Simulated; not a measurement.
## In2Au: relaxation of cell and atoms with PBEsol

The system is In2Au.

```xyz
3
Lattice="0.0000 3.2510 3.2510 3.2510 0.0000 3.2510 3.2510 3.2510 0.0000" Properties=species:S:1:pos:R:3 pbc="T T T"
Au    0.0000    0.0000    0.0000
In    4.8765    4.8765    4.8765
In    1.6255    1.6255    1.6255
```

- Program: an electronic-structure code
- Task: relaxation of cell and atoms
- Functional: PBEsol
- Potentials or basis: built-in PAW
- Cutoff: 420 eV (not typed: the program's choice for these potentials)
- k mesh: 7 × 7 × 7
- Occupations: fermi-dirac, width 0.05 eV
- Spin: no spin polarisation
- Target pressure: 10 GPa
- Target pressure (GPa): 10

* Relaxed volume: 20.96 Å³/atom
* Relaxed cell: a = 4.463 Å, b = 4.463 Å, c = 4.463 Å, α = 60.00°, β = 60.00°, γ = 60.00°
* Space group after relaxing (to 0.05 Å): Fm-3m (No. 225)
* Energy change on relaxing (the enthalpy is what falls): +64.4 meV/atom
* Ionic steps: 6
* Pressure after relaxing: 10.0 GPa
* Band gap on the k mesh: none (metal or under the smearing width)

The path:
```
step  energy change (eV)  largest force (eV/Å)  volume (Å³)
   1              0.0000                0.0000        68.72
   2              0.5207                0.0000        59.15
   3              0.1412                0.0000        63.75
   4              0.1893                0.0000        62.90
   5              0.1912                0.0000        62.87
   6              0.1933                0.0000        62.87
```

Final structure:
```
Au In
1.0
     0.00000    3.15601    3.15601
     3.15601    0.00000    3.15601
     3.15601    3.15601    0.00000
Au In
1 2
Cartesian
  0.0000 0.0000 0.0000
  4.7340 4.7340 4.7340
  1.5780 1.5780 1.5780
```

Levels at points of the mesh, in eV from the Fermi level:
```
           k point  band 19  band 20  band 21  band 22  band 23  band 24  band 25  band 26  band 27
(0.00, 0.00, 0.00)    -5.26    -5.26     0.67     3.22     3.22     3.22     3.83     3.83     3.83
```

Wall time 11 s on 2 threads of Arm Neoverse V1 (shared host), peak memory 0.38 GiB.

Caveat: the plane-wave basis is chosen anew once the cell has moved, so the energies of steps on either side of that aren't comparable; the PAW data sets come from PBE, with cores solved anew for the run's functional, which leaves a small shift of forces and pressure. The run has no spin-orbit coupling, so splittings on Au are missing.
